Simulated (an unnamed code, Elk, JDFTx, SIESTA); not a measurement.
**PBEsol bulk modulus of 8 crystals in 4 set-ups**

The same calculation (PBEsol, Γ-centred k mesh with a spacing near 0.25 Å⁻¹, Fermi-Dirac smearing of 0.05 eV, no spin-orbit coupling) was run on each cell with:

- A: unnamed-code LAPW, all-electron LAPW, scalar-relativistic
- B: Elk, APW+lo, large basis, all-electron
- C: JDFTx, PseudoDojo-SR-PBEsol-0.4.1-standard with smoothed tails, cutoffs 490 to 1170 eV
- D: SIESTA, PseudoDojo 0.4 standard (PBEsol files), converted to PSML, in atomic orbitals (DZP)

Moduli come from Birch-Murnaghan fits over scaled cells with fixed shape and fractions, which off cubic symmetry can lie above the relaxed values. Among the elements in a form other than the usual one at room conditions: Ge, In, Si. Spin polarisation and spin-orbit coupling are off unless named.

| crystal | A (GPa) | B (GPa) | C (GPa) | D (GPa) |
| --- | --- | --- | --- | --- |
| PbSe (Fm-3m) | 52.98 | 53.01 | 53.13 | 54.57 |
| Ge (P6_3/mmc, 4 atoms) | 66.61 | 66.53 | ? | 66.77 |
| YN (Fm-3m) | 170.94 | 170.81 | 170.96 | 167.87 |
| PdTe (P6_3/mmc, 4 atoms) | 116.25 | 116.35 | 116.38 | 116.03 |
| BAs (F-43m) | 140.35 | 140.37 | 140.21 | 127.71 |
| In (P6_3/mmc, 2 atoms) | 44.22 | 44.48 | ? | 45.07 |
| Sb (R-3m, 2 atoms) | 57.40 | 57.43 | 57.43 | 54.40 |
| Si (P6_3/mmc, 4 atoms) | 93.59 | 93.56 | ? | 91.53 |

Problem. Estimate what C gave in the places left open.

Solution. In the rows shown C lies +0.05 % from the mean of the all-electron results in the median. The runs gave Ge 66.55 GPa (-0.03 %); In 44.25 GPa (-0.23 %); Si 93.34 GPa (-0.25 %). The figures use the values as printed, and the reference carries errors of its own.

Time and hardware: PBEsol equation of state in the unnamed code (8 runs, 2 to 4 atoms), 49 s to 3.1 min each on 1 to 2 threads. Each time covers all that its run computed. The hosts were shared, and the unnamed code was a development build.
